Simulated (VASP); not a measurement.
# Energy difference of two geometries: damping step far too long

TIME is the step of the damped minimisation (ALGO = Damped), which diverges if the step is too long.

Each of these inputs has this fault, where another one for the same material works.

| Material | Functional | What happens |
|---|---|---|
| BN, F-43m (no. 216) | rSCAN | not converged after 82 steps |
| MoS₂, R3m (no. 160) | PBE | not converged after 67 steps |
| ScAl₃, Pm-3m (no. 221) | SCAN | not converged after 89 steps |
| CuI, F-43m (no. 216) | RPBE | not converged after 63 steps |
| Tl, Im-3m (no. 229) | AM05 | not converged after 61 steps |
| TiAl, P4/mmm (no. 123) | SCAN | not converged after 59 steps |
| KCl, Fm-3m (no. 225) | AM05 | not converged after 89 steps |
| KZnF₃, Pm-3m (no. 221) | MS2 | not converged after 67 steps |

The input for BN that works:

INCAR:
```
SYSTEM = BN
METAGGA = RSCAN
ISMEAR = 0
SIGMA = 0.03
LWAVE = .FALSE.
LCHARG = .FALSE.
ISIF = 2
PREC = Accurate
LASPH = .TRUE.
LREAL = .FALSE.
ALGO = Normal
EDIFF = 1E-6
NELM = 120
GGA_COMPAT = .FALSE.
ENCUT = 520
EFERMI = MIDGAP
LMIXTAU = .TRUE.
```

KPOINTS:
```
Automatic mesh
0
Gamma
  11 11 11
  0 0 0
```

POSCAR.step1:
```
BN
1.0
    0.0000000000      1.8130010000      1.8130010000
    1.8130010000      0.0000000000      1.8130010000
    1.8130010000      1.8130010000      0.0000000000
N B
1 1
Direct
    0.2500000000      0.2500000000      0.2500000000
    0.0000000000      0.0000000000      0.0000000000
```

POSCAR.step2:
```
BN
1.0
    0.0000000000      1.8368590123      1.8368590123
    1.8368590123      0.0000000000      1.8368590123
    1.8368590123      1.8368590123      0.0000000000
N B
1 1
Direct
    0.2500000000      0.2500000000      0.2500000000
    0.0000000000      0.0000000000      0.0000000000
```

Commands (each step's output is kept before the next begins):
```
cat potpaw_PBE.64/N/POTCAR potpaw_PBE.64/B/POTCAR > POTCAR
cp POSCAR.step1 POSCAR
mpirun -np 1 vasp_std > vasp.out
cp POSCAR.step2 POSCAR
mpirun -np 1 vasp_std > vasp.out
```

Changes against the working input:
```
- ALGO = Normal
+ ALGO = Damped
+ TIME = 2.0
```

The faulty run was also given a lower NELM, to keep it short.

Run times: 24 timed runs behind this (8 unconverged or failed) lasted 9.2 s to 71 min of wall time each (median 79 s), on 1 to 8 MPI ranks of various AMD EPYC and Intel Xeon processors. For example: AM05 relaxation (2 runs), 8.5 to 14 min each on one MPI rank; RPBE relaxation (2 atoms), 13 min on one MPI rank; rSCAN relaxation (2 atoms), 14 min on one MPI rank; SCAN relaxation (2 runs, 2 to 4 atoms), 21 to 31 min each on 4 to 8 MPI ranks; MS2 relaxation (5 atoms), 47 min on 8 MPI ranks; PBE relaxation (3 atoms), 71 min on 2 MPI ranks. This isn't a like-for-like benchmark. The hosts were shared with other jobs.
